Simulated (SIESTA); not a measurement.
Runs of SIESTA 5.4.2 on TiS2. Symmetry: P-3m1, No. 164, trigonal system. Conventional cell: a = 3.412 Å, b = 3.412 Å, c = 5.695 Å, α = 90.00°, β = 90.00°, γ = 120.00°. Around Ti (site symmetry -3m) lie 6 S at 2.43 Å. Around S (site symmetry 3m) lie 3 Ti at 2.43 Å. 

```tsv
task	level	potentials or basis	cell	broadening (eV)	window to (eV)	optical mesh offset	polarisation	direction	energy shift	gap on the mesh (eV)	pressure (GPa)	largest force (eV/Å)
single point	VV10	unnamed code (PBE files), TZP (energy shift 0.002 Ry)	volume scaled by 1.15	-	-	-	-	-	0.002 Ry	none	(a)	1.01
optical spectrum	PBEGcGxHEG	PseudoDojo 0.4 standard (PBE files), SZP (energy shift 0.01 Ry)	as given	0.3 eV	30 eV	true	-	-	0.01 Ry	none	-7.2	0.05
single point	PBE	PseudoDojo 0.4 standard (PBE files), DZP (energy shift 0.002 Ry)	atoms moved at random, drawn with an rms of 0.05 Å	-	-	-	-	-	0.002 Ry	none	0.3	0.23
optical spectrum	WC	PseudoDojo 0.4 standard (PBEsol files), DZ (energy shift 0.002 Ry)	as given	0.3 eV	30 eV	true	polarized	0.0 0.0 1.0	0.002 Ry	none	(b)	0.36
single point	PBE	PseudoDojo 0.4 standard (PBE files), DZP (energy shift 0.002 Ry)	as given	-	-	-	-	-	0.002 Ry	none	(c)	0.12
```

Alike in all rows: no spin polarisation; k mesh 9 × 9 × 5; smearing fermi-dirac 0.05 eV; grid cutoff 800 Ry.

**Question.** Fill in the values left out.

**Answer.** (a) -9.0; (b) -0.4; (c) 1.2.

Caveats: the basis of atomic orbitals isn't converged, which shifts pressures, moduli and gaps; semicore shells carry a single zeta, which can move pressures by several GPa and volumes by a few percent (some runs); the potentials were made for another functional, which shifts forces and pressure (some runs); the basis holds too few empty states to meet the f-sum rule, so the spectrum is short of weight at high energy (some runs); spectra need much finer meshes, so this one isn't converged (some runs); independent-particle spectra lack excitons (some runs); the intraband (Drude) part of a metal's response may be missing (some runs).

A gap of «none» marks a metal or a gap under the smearing width.

Timing: 5 timed runs behind this (inputs of 3 atoms) took 31 to 98 s of wall time each (median 56 s), on one thread of Arm Neoverse V1 or Arm Neoverse V2. Among them: PBE single point (2 runs), 56 s each; VV10 single point, 98 s. Launch command of the longest: `siesta < TiS2.fdf > TiS2.out 2>&1`. This isn't a like-for-like benchmark. The hosts were shared with other jobs, which can slow a run.
